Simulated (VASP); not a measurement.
ZrOs:

```
CELL_PARAMETERS angstrom
3.26300 0.00000 0.00000
0.00000 3.26300 0.00000
0.00000 0.00000 3.26300
ATOMIC_POSITIONS crystal
Os 0.00000 0.00000 0.00000
Zr 0.50000 0.50000 0.50000
```

- Program: VASP 6.6.1
- Task: single point
- Functional: PBE
- Potentials or basis: VASP PAW PBE potentials, release 64 (Os, Zr_sv)
- Cutoff: 520 eV
- k mesh: 8 × 8 × 8
- Occupations: fermi-dirac, width 0.05 eV
- Spin: no spin polarisation

On this cell: pressure 3.5 GPa; largest force zero by symmetry; band gap on the k mesh none (metal or under the smearing width).

The same run follows on a disturbed copy (atoms moved at random, drawn with an rms of 0.05 Å):

```xyz
2
Lattice="3.2630 0.0000 0.0000 0.0000 3.2630 0.0000 0.0000 0.0000 3.2630" Properties=species:S:1:pos:R:3 pbc="T T T"
Os    0.0140    0.0094   -0.0145
Zr    1.6181    1.6867    1.6474
```

Task: What changes?

Result: The energy (extrapolated to zero smearing) moves by +7.5 meV/atom; pressure 3.8 GPa; largest force 0.495 eV/Å; band gap on the k mesh none (metal or under the smearing width).

Forces on the atoms (eV/Å):
```
Os  -0.221  0.369  0.246
Zr   0.221 -0.369 -0.246
```

Stress tensor (GPa, compression positive):
```
 3.83 -0.09 -0.06
-0.09  3.81  0.10
-0.06  0.10  3.83
```

Timing: of two timed runs behind this (PBE single point; inputs of 2 atoms), the shorter took 26 s of wall time and the longer 3.2 min, on one MPI rank of AMD EPYC 7R43 (Zen 3). Launch command: `mpirun -np 1 vasp_std > vasp.out`. The hosts were shared with other jobs.
